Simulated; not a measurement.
A series in volume per atom on GaIr

All results are calculated. Periodic Kohn-Sham DFT of a crystal at fixed atoms; pressure and stress are positive in compression; the energy is the free energy less that of spherical unpolarised free atoms; site moments are those in the method's own spheres, positive along +z.

Cell of the first row (space group Pm-3m, No. 221):
```
GaIr
1.0
      2.9634     0.0000     0.0000
      0.0000     2.9634     0.0000
      0.0000     0.0000     2.9634
Ga Ir
1 1
Direct
  0.00000 0.00000 0.00000
  0.50000 0.50000 0.50000
```

Settings of every row: method frozen-core PAW; functional PBE; relativity scalar; k mesh 11x11x11; filling fermi-dirac; smearing width 0.08 eV; wave cutoff 420 eV; paw set soft_2.

Atom start moment: 0 on all atoms.

Limits: no spin-orbit coupling on heavy atoms.

| row | volume per atom (Å³) | pressure (GPa) |
| --- | --- | --- |
| 1 | 13.012 | 25.482 |
| 2 | 13.283 | 18.856 |
| 3 | 13.554 | 12.943 |
| 4 | 13.825 | ? |
| 5 | 14.096 | 2.958 |

Question: what pressure should row 4 give?

Worked fit of pressure. Take u = (V_r/V)^(2/3) − 1 with V_r = 13.418 Å³ an atom, which is twice the finite (Eulerian) strain; such expansions in the strain, on which the Birch-Murnaghan equation of state is built, carry the rest volume and the bulk modulus. The shown rows have u = 0.02069, 0.00676, -0.0067, -0.03233. Least squares give pressure = 15.8283 + 439.804 × u + 1290.74 × u² GPa; a straight line predicts inner rows, each left out in turn, worse (root mean square 0.57 against 0.0089 GPa). The rows lie off it by 0.002, -0.004, 0.003, -0.001. The withheld row has u = -0.01972, so the fit gives 15.8283 + 439.804 × (-0.01972) + 1290.74 × (-0.01972)² = 7.657 GPa.

The calculation gave 7.665 GPa. The fit lies 0.008 GPa (0.036 % of the column's range) below it; its largest miss of a shown row is 0.004 GPa.

Timing: 5 timed runs behind this (inputs of 2 atoms) took 3.2 to 16 s of wall time each (median 3.3 s), on one thread (processor not recorded). The program was a development build.
